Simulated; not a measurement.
# Does relaxation matter for the field gradients of Na3AgO2?

Start: a structure deposited in the COD, taken as it stands.

Space group Ibam (No. 72); a = 5.4630, b = 10.9260, c = 5.9260 Å.

```csv
site,Wyckoff,site symmetry,x,y,z
Na1,4b,222,0.5000,0.0000,0.2500
Na3,8g,.2.,0.0000,0.2405,0.2500
Ag,4c,..2/m,0.0000,0.0000,0.0000
O,8j,..m,0.2735,0.1344,0.0000
```

One atom of each set is listed; the run and its k-mesh use a cell of 12 atoms with edges of 6.79, 6.79, 6.79 Å.

All values are calculated (DFT, PBE, plane waves and PAW, scalar-relativistic, 420 eV cutoff, Γ-centred 6×6×6 k-points, Fermi–Dirac smearing 0.02 eV), not measured.

The largest force at the start is 0.11 eV/Å. Relaxing the ions at fixed cell moves them by 0.012 Å at most (atom 3, Na) and 0.009 Å rms. End positions:

Na1 (0.5000, 0.0000, 0.2500)
Na3 (0.0000, 0.2394, 0.2500)
Ag (0.0000, 0.0000, 0.0000)
O (0.2740, 0.1353, 0.0000)

| site | moved (Å) | first shell before | first shell after | V_zz before (10²¹ V/m²) | η before |
| --- | --- | --- | --- | --- | --- |
| Na1 | 0.000 | 4 O at 2.43 Å | 4 O at 2.43 Å | 0.20 | 0.52 |
| Na3 | 0.012 | 4 O at 2.37–2.40 Å | 4 O at 2.36–2.39 Å | 0.45 | 0.80 |
| Ag | 0.000 | 2 O at 2.09 Å, angle 180° | 2 O at 2.10 Å, angle 180° | -17.92 | 0.67 |
| O | 0.010 | 1 Ag at 2.09 Å, 6 Na at 2.37–2.43 Å | 1 Ag at 2.10 Å, 6 Na at 2.36–2.43 Å | 7.38 | 0.08 |

Q: How do the gradients change?

A: 

| site | V_zz after | η after | change of V_zz |
| --- | --- | --- | --- |
| Na1 | 0.16 | 0.65 | -0.04 |
| Na3 | 0.46 | 0.94 | +0.01 |
| Ag | -17.65 | 0.67 | +0.27 |
| O | 7.48 | 0.07 | +0.10 |

The largest change of V_zz is on Ag, from -17.92 to -17.65. In per cent, |V_zz| changes by -2 on Ag, +1 on O (all sites that start above 0.5).

Without spin–orbit coupling (the program notes it for Ag) the gradients can shift by some per cent, and by up to a factor of two, as the program warns.

Time and hardware: of two timed runs behind this (inputs of 12 atoms), the shorter needed 42 s of wall time and the longer 94 s, on one thread of Arm Neoverse V1. Launch command: `dft run input.yaml --threads 1 --pin off --max-ram 3072MiB --backend cpu --events-out ev --progress --plain --runs-dir out`. The hosts were shared, and the program was a development build.
